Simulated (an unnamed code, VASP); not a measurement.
# YMn6Sn6: VASP beside the unnamed code, part 2 of 2

Aim: how closely do two programs agree when they are given the same cell, functional and k mesh? The two relaxations start from unlike cells of this crystal (the structure described is the unnamed code's start), so only their ends are compared.

VASP 6.6.1 and the unnamed code.

So far: The starting structure; the unnamed code: relaxation of cell and atoms, PBEsol with D3(BJ).

In doubt: warnings of the run leave room for a lower electronic state (step 2), so energies may not be the lowest and differences between runs may mislead.

### Step 3. VASP: relaxation of cell and atoms, PBEsol with D3(BJ)

Level of this step: PBEsol with D3(BJ), spin-polarised from an antiferromagnetic start; plane waves and PAW (Y_sv, Mn_pv, Sn_d) (VASP).

Its own start cell and the same functional, mesh and smearing now go to VASP, with its own data sets.

Lines of VASP's logs that name or quote its potential files are left out.

Contents of INCAR:

```
SYSTEM = YMn6Sn6
PREC = Accurate
ENCUT = 500
EDIFF = 1E-07
NELM = 200
ISMEAR = 0
SIGMA = 0.1
LREAL = .FALSE.
ALGO = Normal
GGA = PS
IVDW = 12
NBANDS = 113
ISPIN = 2
MAGMOM = -0 2.22 -2.22 -2.22 -2.22 2.22 2.22 -0 -0 0 0 0.07 -0.07
LASPH = .TRUE.
LMAXMIX = 4
LORBIT = 11
LWAVE = .FALSE.
LCHARG = .FALSE.
ISIF = 3
IBRION = 2
NSW = 80
EDIFFG = -0.005
GGA_COMPAT = .FALSE.
NELMIN = 4
KPAR = 4
```

Contents of POSCAR:

```
YMn6Sn6
1.0
    5.3352073829      0.0000000352      0.0000000000
   -2.6676041299      4.6204252234      0.0000000000
    0.0000000000      0.0000000000      8.7304152530
Y Mn Sn
1 6 6
Direct
    0.0000000000      0.0000000000      0.0000000000
    0.5000000000      0.0000000000      0.7524558360
    0.0000000000      0.5000000000      0.2475441640
    0.5000000000      0.0000000000      0.2475441640
    0.5000000000      0.5000000000      0.2475441640
    0.5000000000      0.5000000000      0.7524558360
    0.0000000000      0.5000000000      0.7524558360
    0.3333333333      0.6666666667      0.5000000000
    0.6666666667      0.3333333333      0.5000000000
    0.3333333333      0.6666666667      0.0000000000
    0.6666666667      0.3333333333      0.0000000000
    0.0000000000      0.0000000000      0.3359841433
    0.0000000000      0.0000000000      0.6640158567
```

Contents of KPOINTS:

```
Automatic mesh
0
Gamma
6 6 4
0 0 0
```

Potentials, in the order of the species: Y_sv, Mn_pv and Sn_d (PBE family, release 64).

Launch:

```bash
$ mpirun -np 4 vasp_std
```

Numbers of over 12 decimals in the logs are rounded to 6 here.

What it wrote:

```text
[banner, memory and clock lines left out]
running    4 mpi-ranks, on    1 nodes
 distrk:  each k-point on    1 cores,    4 groups
 distr:  one band on    1 cores,    1 groups

 POSCAR found type information on POSCAR Y MnSn
 POSCAR found :  3 types and      13 ions
|                                                                             |
|               ----> ADVICE to this user running VASP <----                  |
|                                                                             |
|     You enforced a specific xc type in the INCAR file but a different       |
|     [... a line on the potential file left out ...]
|     I HOPE YOU KNOW WHAT YOU ARE DOING!                                     |
|                                                                             |

 LDA part: xc-table for (Slater+PW92), standard interpolation
 POSCAR, INCAR and KPOINTS ok, starting setup
 FFT: planning ... GRIDC
 FFT: planning ... GRID_SOFT
 FFT: planning ... GRID
 WAVECAR not read
 entering main loop
       N       E                     dE             d eps       ncg     rms          rms(c)
DAV:   1     0.241688477278E+04    0.24169E+04   -0.79843E+04  9820   0.243E+03
DAV:   2     0.350430062654E+03   -0.20665E+04   -0.19854E+04  9492   0.736E+02
DAV:   3    -0.621364910439E+02   -0.41257E+03   -0.38329E+03  9538   0.271E+02
DAV:   4    -0.996668277800E+02   -0.37530E+02   -0.36314E+02 11562   0.849E+01
DAV:   5    -0.101343160246E+03   -0.16763E+01   -0.16630E+01 13559   0.170E+01    0.492E+01
DAV:   6    -0.108239854118E+03   -0.68967E+01   -0.11134E+02 11485   0.507E+01    0.404E+01
DAV:   7    -0.944613639025E+02    0.13778E+02   -0.75068E+01 10340   0.459E+01    0.246E+01
DAV:   8    -0.925624223978E+02    0.18989E+01   -0.82189E+00 10958   0.119E+01    0.134E+01
DAV:   9    -0.923622240612E+02    0.20020E+00   -0.10303E+00 12152   0.400E+00    0.844E+00
DAV:  10    -0.923773954442E+02   -0.15171E-01   -0.25276E-01 12413   0.279E+00    0.328E+00
DAV:  11    -0.923988762267E+02   -0.21481E-01   -0.78208E-02 11497   0.153E+00    0.949E-01
DAV:  12    -0.924076623049E+02   -0.87861E-02   -0.22235E-02 11224   0.547E-01    0.416E-01
DAV:  13    -0.924091129326E+02   -0.14506E-02   -0.26393E-03 11602   0.248E-01    0.203E-01
DAV:  14    -0.924094265431E+02   -0.31361E-03   -0.11844E-03 11440   0.175E-01    0.118E-01
DAV:  15    -0.924094405369E+02   -0.13994E-04   -0.33168E-04 10566   0.884E-02    0.948E-02
DAV:  16    -0.924094358053E+02    0.47316E-05   -0.32546E-05 12741   0.330E-02    0.547E-02
DAV:  17    -0.924094343932E+02    0.14120E-05   -0.99738E-06 11718   0.145E-02    0.256E-02
DAV:  18    -0.924094340993E+02    0.29391E-06   -0.23440E-06 10883   0.738E-03    0.723E-03
DAV:  19    -0.924094339975E+02    0.10185E-06   -0.37829E-07  8605   0.249E-03    0.276E-03
DAV:  20    -0.924094341047E+02   -0.10721E-06   -0.47701E-08  5563   0.142E-03    0.180E-03
DAV:  21    -0.924094340757E+02    0.28936E-07   -0.28881E-08  5469   0.111E-03
   1 F= -.98071302E+02 E0= -.98047950E+02  d E =-.980713E+02  mag=    -0.0000
 curvature:   0.00 expect dE= 0.000E+00 dE for cont linesearch  0.000E+00
 trial: gam= 0.00000 g(F)=  0.201E-05 g(S)=  0.535E-04 ort = 0.000E+00 (trialstep = 0.100E+01)
 search vector abs. value=  0.555E-04
 bond charge predicted
       N       E                     dE             d eps       ncg     rms          rms(c)
DAV:   1    -0.924070836537E+02    0.23505E-02   -0.28142E-02 10352   0.113E+00    0.430E-01
DAV:   2    -0.924080369170E+02   -0.95326E-03   -0.18517E-02 10476   0.768E-01    0.536E-01
DAV:   3    -0.924051257436E+02    0.29112E-02   -0.61030E-03 10488   0.467E-01    0.861E-02
DAV:   4    -0.924050715465E+02    0.54197E-04   -0.49408E-04 11041   0.904E-02    0.549E-02
DAV:   5    -0.924050505365E+02    0.21010E-04   -0.76672E-05 12563   0.425E-02    0.317E-02
DAV:   6    -0.924050511798E+02   -0.64325E-06   -0.75595E-06 10811   0.138E-02    0.246E-02
DAV:   7    -0.924050510498E+02    0.13003E-06   -0.31845E-06 12139   0.875E-03    0.535E-03
DAV:   8    -0.924050514927E+02   -0.44294E-06   -0.85793E-07 10331   0.408E-03    0.221E-03
DAV:   9    -0.924050515612E+02   -0.68496E-07   -0.30797E-08  5783   0.113E-03
   2 F= -.98071306E+02 E0= -.98047871E+02  d E =-.368724E-05  mag=     0.0000
 trial-energy change:   -0.000004  1 .order   -0.000004   -0.000056    0.000047
 step:   0.5336(harm=  0.5405)  dis= 0.00012  next Energy=   -98.071317 (dE=-0.147E-04)
 reached required accuracy - stopping structural energy minimisation
```

OUTCAR, selected parts (step 3):

```text
ion  position               nearest neighbor table
   1  0.000  0.000  0.000-  12 2.93  13 2.93  11 3.08  10 3.08  11 3.08  10 3.08  10 3.08  11 3.08
                             5 3.43   6 3.43   5 3.43   6 3.43   4 3.43   4 3.43   2 3.43   2 3.43
   2  0.500  0.000  0.752-  10 2.65  11 2.65   7 2.67   7 2.67   6 2.67   6 2.67   8 2.69   9 2.69
                            13 2.78  13 2.78   1 3.43   1 3.43
   3  0.000  0.500  0.248-  10 2.65  11 2.65   4 2.67   4 2.67   5 2.67   5 2.67   8 2.69   9 2.69
                            12 2.78  12 2.78   1 3.43   1 3.43
   4  0.500  0.000  0.248-  10 2.65  11 2.65   3 2.67   3 2.67   5 2.67   5 2.67   8 2.69   9 2.69
                            12 2.78  12 2.78   1 3.43   1 3.43
   5  0.500  0.500  0.248-  10 2.65  11 2.65   3 2.67   3 2.67   4 2.67   4 2.67   8 2.69   9 2.69
                            12 2.78  12 2.78   1 3.43   1 3.43
   6  0.500  0.500  0.752-  10 2.65  11 2.65   7 2.67   7 2.67   2 2.67   2 2.67   8 2.69   9 2.69
                            13 2.78  13 2.78   1 3.43   1 3.43
   7  0.000  0.500  0.752-  10 2.65  11 2.65   2 2.67   2 2.67   6 2.67   6 2.67   8 2.69   9 2.69
                            13 2.78  13 2.78   1 3.43   1 3.43
   8  0.333  0.667  0.500-   3 2.69   7 2.69   4 2.69   2 2.69   6 2.69   5 2.69   9 3.08   9 3.08
                             9 3.08  13 3.40  12 3.40  13 3.40  12 3.40  13 3.40  12 3.40
   9  0.667  0.333  0.500-   3 2.69   7 2.69   4 2.69   2 2.69   6 2.69   5 2.69   8 3.08   8 3.08
                             8 3.08  12 3.40  13 3.40  12 3.40  13 3.40  13 3.40  12 3.40
  10  0.333  0.667  0.000-   3 2.65   7 2.65   4 2.65   2 2.65   6 2.65   5 2.65  11 3.08   1 3.08
                            11 3.08   1 3.08   1 3.08  11 3.08
  11  0.667  0.333  0.000-   3 2.65   7 2.65   4 2.65   2 2.65   6 2.65   5 2.65  10 3.08   1 3.08
                            10 3.08   1 3.08   1 3.08  10 3.08
  12  0.000  0.000  0.336-   5 2.78   5 2.78   4 2.78   4 2.78   3 2.78   3 2.78  13 2.86   1 2.93
                             8 3.40   9 3.40   9 3.40   8 3.40   8 3.40   9 3.40
  13  0.000  0.000  0.664-   6 2.78   6 2.78   2 2.78   2 2.78   7 2.78   7 2.78  12 2.86   1 2.93
                             8 3.40   9 3.40   9 3.40   8 3.40   8 3.40   9 3.40

  LATTYP: Found a hexagonal cell.
 ALAT       =     5.3352073829
 C/A-ratio  =     1.6363778625

 Subroutine GETGRP returns: Found 24 space group operations
 (whereof 24 operations were pure point group operations)

The static configuration has the point symmetry D_6h.

 Found     21 irreducible k-points:

   k-points           NKPTS =     21   k-points in BZ     NKDIM =     21   number of bands    NBANDS=    113

   dimension x,y,z NGX =    40 NGY =   40 NGZ =   64
   dimension x,y,z NGXF=    80 NGYF=   80 NGZF=  128

   ENCUT  =  500.0 eV  36.75 Ry    6.06 a.u.   9.73  9.73 15.92*2*pi/ulx,y,z

   NELECT =     173.0000    total number of electrons

 k-points in reciprocal lattice and weights: Automatic mesh
   0.00000000  0.00000000  0.00000000       0.007
   0.16666667 -0.00000000  0.00000000       0.042
   0.33333333  0.00000000  0.00000000       0.042
   0.50000000  0.00000000  0.00000000       0.021
   0.16666667  0.16666667  0.00000000       0.042
   0.33333333  0.16666667  0.00000000       0.083
   0.33333333  0.33333333  0.00000000       0.014
   0.00000000  0.00000000  0.25000000       0.014
   0.16666667 -0.00000000  0.25000000       0.083
[...]
0.33333333  0.16666667  0.50000000       0.083
   0.33333333  0.33333333  0.50000000       0.014

 Edisp (eV)   -5.66187

 average (electrostatic) potential at core
       1 -29.8792       2 -63.9402       3 -63.9402       4 -63.9402       5 -63.9402
       6 -63.9402       7 -63.9402       8 -96.4718       9 -96.4718      10 -96.2997
      11 -96.2997      12 -96.2020      13 -96.2020

 E-fermi :  10.0130

 spin component 1
 k-point     1 :       0.0000    0.0000    0.0000
  band No.  band energies     occupation
    ...
     84       9.2782      1.00000
     85       9.3495      1.00000
     86       9.3495      1.00000
     87       9.7397      0.99994
     88       9.7397      0.99994
     89      10.7918      0.00000
     90      10.8677      0.00000
     91      11.4664      0.00000
     92      11.5830      0.00000
     93      11.5830      0.00000
    ...

 k-point     2 :       0.1667   -0.0000    0.0000
  band No.  band energies     occupation
    ...
     84       9.3703      1.00000
     85       9.4888      1.00000
     86       9.5085      1.00000
     87       9.7616      0.99981
     88       9.7726      0.99966
     89      10.8034      0.00000
     90      10.9761      0.00000
     91      11.3581      0.00000
     92      11.5080      0.00000
     93      11.5525      0.00000
    ...

 k-point     3 :       0.3333    0.0000    0.0000
  band No.  band energies     occupation
    ...
     84       9.6255      1.00000
     85       9.6458      1.00000
     86       9.7531      0.99988
     87       9.8211      0.99669
     88       9.9440      0.83560
     89      10.8368      0.00000
     90      10.9203      0.00000
     91      11.0034      0.00000
     92      11.3116      0.00000
     93      11.5484      0.00000
    ...

 k-point     4 :       0.5000    0.0000    0.0000
  band No.  band energies     occupation
    ...
     82       9.4550      1.00000
     83       9.6153      1.00000
     84       9.6428      1.00000
     85       9.6992      1.00000
     86       9.8616      0.98387
     87      10.1825      0.00827
     88      10.1862      0.00717
     89      10.4535      0.00000
     90      10.7150      0.00000
     91      11.1443      0.00000
    ...

 k-point     5 :       0.1667    0.1667    0.0000
  band No.  band energies     occupation
    ...
     84       9.5439      1.00000
     85       9.5725      1.00000
     86       9.6912      1.00000
     87       9.8263      0.99587
     88       9.8450      0.99125
     89      10.8439      0.00000
     90      10.9059      0.00000
     91      11.1900      0.00000
     92      11.4093      0.00000
     93      11.4651      0.00000
    ...

 k-point     6 :       0.3333    0.1667    0.0000
  band No.  band energies     occupation
    ...
     83       9.5445      1.00000
     84       9.6797      1.00000
     85       9.7376      0.99995
     86       9.8294      0.99529
     87       9.9908      0.62341
     88      10.1392      0.03721
     89      10.5238      0.00000
     90      10.7263      0.00000
     91      11.2118      0.00000
     92      11.2351      0.00000
    ...

 Edisp (eV)   -5.66625

  Total       0.06173     0.06173     0.06425    -0.00000    -0.00000     0.00000
  in kB       0.45990     0.45990     0.47865    -0.00000    -0.00000     0.00000
  external pressure =        0.47 kB  Pullay stress =        0.00 kB

  energy-cutoff  :      500.00
  volume of cell :      215.05
      direct lattice vectors                 reciprocal lattice vectors
     5.333697720  0.000000035 -0.000000000     0.187487190  0.108245795 -0.000000000
    -2.666849298  4.619117817  0.000000000    -0.000000001  0.216491554  0.000000000
     0.000000000  0.000000000  8.728703390     0.000000000 -0.000000000  0.114564553

 POSITION                                       TOTAL-FORCE (eV/Angst)
 -----------------------------------------------------------------------------------
      5.33370      0.00000      8.72870        -0.000000     -0.000000      0.000000
     -0.00000      4.61912      6.56794         0.000000     -0.000000     -0.000239
     -1.33342      2.30956      2.16076        -0.000000     -0.000000      0.000239
      2.66685      0.00000      2.16076        -0.000000      0.000000      0.000239
      1.33342      2.30956      2.16076         0.000000      0.000000      0.000239
      1.33342      2.30956      6.56794        -0.000000     -0.000000     -0.000239
      4.00027      2.30956      6.56794        -0.000000     -0.000000     -0.000239
     -0.00000      3.07941      4.36435         0.000000      0.000000      0.000000
      2.66685      1.53971      4.36435        -0.000000     -0.000000      0.000000
     -0.00000      3.07941      8.72870         0.000000     -0.000000      0.000000
      2.66685      1.53971      8.72870        -0.000000      0.000000     -0.000000
      5.33370      0.00000      2.93292         0.000000      0.000000      0.000686
      5.33370      0.00000      5.79578        -0.000000     -0.000000     -0.000686
 -----------------------------------------------------------------------------------
    total drift:                               -0.000000      0.000000     -0.000000

  FREE ENERGIE OF THE ION-ELECTRON SYSTEM (eV)
  ---------------------------------------------------
  free  energy   TOTEN  =       -98.0713061793 eV

  energy  without entropy=      -98.0244355179  energy(sigma->0) =      -98.04787085

 reached required accuracy - stopping structural energy minimisation

 total charge
# of ion       s       p       d       f       tot
--------------------------------------------------
    1        2.185   6.408   1.183   0.041   9.817
    2        0.304   6.292   5.171   0.000  11.766
    3        0.304   6.292   5.171   0.000  11.766
    4        0.304   6.292   5.171   0.000  11.766
    5        0.304   6.292   5.171   0.000  11.766
    6        0.304   6.292   5.171   0.000  11.766
    7        0.304   6.292   5.171   0.000  11.766
    8        1.147   1.275  10.065   0.000  12.488
    9        1.147   1.275  10.065   0.000  12.488
   10        1.125   1.439  10.074   0.000  12.637
   11        1.125   1.439  10.074   0.000  12.637
   12        1.135   1.309  10.036   0.000  12.480
   13        1.135   1.309  10.036   0.000  12.480
--------------------------------------------------
tot         10.822  52.207  92.555   0.041 155.625

 magnetization (x)
# of ion       s       p       d       f       tot
--------------------------------------------------
    1        0.000   0.000   0.000   0.000   0.000
    2        0.008   0.013   2.211   0.000   2.232
    3       -0.008  -0.013  -2.211   0.000  -2.232
    4       -0.008  -0.013  -2.211   0.000  -2.232
    5       -0.008  -0.013  -2.211   0.000  -2.232
    6        0.008   0.013   2.211   0.000   2.232
    7        0.008   0.013   2.211   0.000   2.232
    8        0.000   0.000   0.000   0.000   0.000
    9        0.000   0.000   0.000   0.000   0.000
   10        0.000   0.000   0.000   0.000   0.000
   11        0.000   0.000   0.000   0.000   0.000
   12        0.002   0.113  -0.012   0.000   0.102
   13       -0.002  -0.113   0.012   0.000  -0.102
--------------------------------------------------
tot          0.000   0.000  -0.000   0.000  -0.000

[... 1 further part left out ...]
```

CONTCAR:

```
YMn6Sn6
   1.00000000000000
     5.3336977200160405    0.0000000353233372   -0.0000000000000000
    -2.6668492982185157    4.6191178168337892    0.0000000000000000
     0.0000000000000000    0.0000000000000000    8.7287033899156388
  Y               Mn              Sn
     1     6     6
Direct
     1.0000000000000000    0.0000000000000000    1.0000000000000000
     0.5000000000000000    1.0000000000000000    0.7524533109275791
     0.0000000000000000    0.5000000000000000    0.2475466890724209
     0.5000000000000000    0.0000000000000000    0.2475466890724209
     0.5000000000000000    0.5000000000000000    0.2475466890724209
     0.5000000000000000    0.5000000000000000    0.7524533109275791
     1.0000000000000000    0.5000000000000000    0.7524533109275791
     0.3333333332999970    0.6666666667000030    0.5000000000000000
     0.6666666667000030    0.3333333332999970    0.5000000000000000
     0.3333333332999970    0.6666666667000030    1.0000000000000000
     0.6666666667000030    0.3333333332999970    1.0000000000000000
     1.0000000000000000    0.0000000000000000    0.3360089684790982
     1.0000000000000000    0.0000000000000000    0.6639910315209018
```

Dispersion corrections of this kind ignore metallic screening and tend to overbind metals. The run keeps the 24 symmetry operations of its start, so it cannot find a distortion of lower symmetry.

### Step 4. Differences

Known differences besides the potentials themselves: VASP starts from the moments at which the unnamed code ended; the data sets hold 185 valence electrons in the unnamed code (on its default PAW (the set named soft_2) files) and 173 in VASP; the cutoff is 420 eV in the unnamed code and 500 eV in VASP; the unnamed code makes its cores anew for this functional, VASP keeps those of its PBE data sets; site moments are counted in spheres of each program's own size. Total energies have different zeros and are not compared.

Both answers:

| quantity | unnamed code | VASP | difference |
| --- | --- | --- | --- |
| volume (Å³) | 215.04 | 215.05 | +0.00 % |
| edge a after relaxation, in the typed setting (Å) | 5.334 | 5.334 | +0.00 % |
| edge c after relaxation, in the typed setting (Å) | 8.729 | 8.729 | +0.00 % |
| moment on Mn2 (μB) | 2.22 | 2.23 | -0.02 |
| moment on Mn3 (μB) | -2.22 | -2.23 | +0.02 |
| moment on Mn4 (μB) | -2.22 | -2.23 | +0.02 |
| moment on Mn5 (μB) | -2.22 | -2.23 | +0.02 |
| moment on Mn7 (μB) | 2.22 | 2.23 | -0.02 |
| moment on Mn6 (μB) | 2.22 | 2.23 | -0.02 |
| moment on Sn13 (μB) | -0.07 | -0.10 | +0.03 |
| moment on Sn12 (μB) | 0.07 | 0.10 | -0.03 |

### Step 5. Results

```yaml
difference_in_volume_relaxation_of_cell_and_atoms_pbesol_with_d3_bj: -0.0043 %
```

**Reading.** The difference in volume is -0.0043 % (relaxation of cell and atoms, PBEsol with D3(BJ)), within the 1.2 % picked in this series as the mark of a large difference, as far as the stopping tolerances let one tell. The data sets hold unlike numbers of valence electrons (185 in the unnamed code and 173 in VASP), so part of the differences may come from the potentials. How closely two codes agree says nothing of how well the functional describes the real material.

[Lines on the potential files, build, host, timing and source positions are cut from VASP's logs without a mark.]

[Logs are printed without paths, hosts, clocks, repeated set-up lines and the standing remarks that a program may print on its own settings, such as how far it seeks lower states.]

[Hosts, paths, dates, database ids (printed as entryN), source tags and the programs' standing remarks are cut or masked in the printed files.]

[VASP runs that did not converge can be left out without a line of their own.]
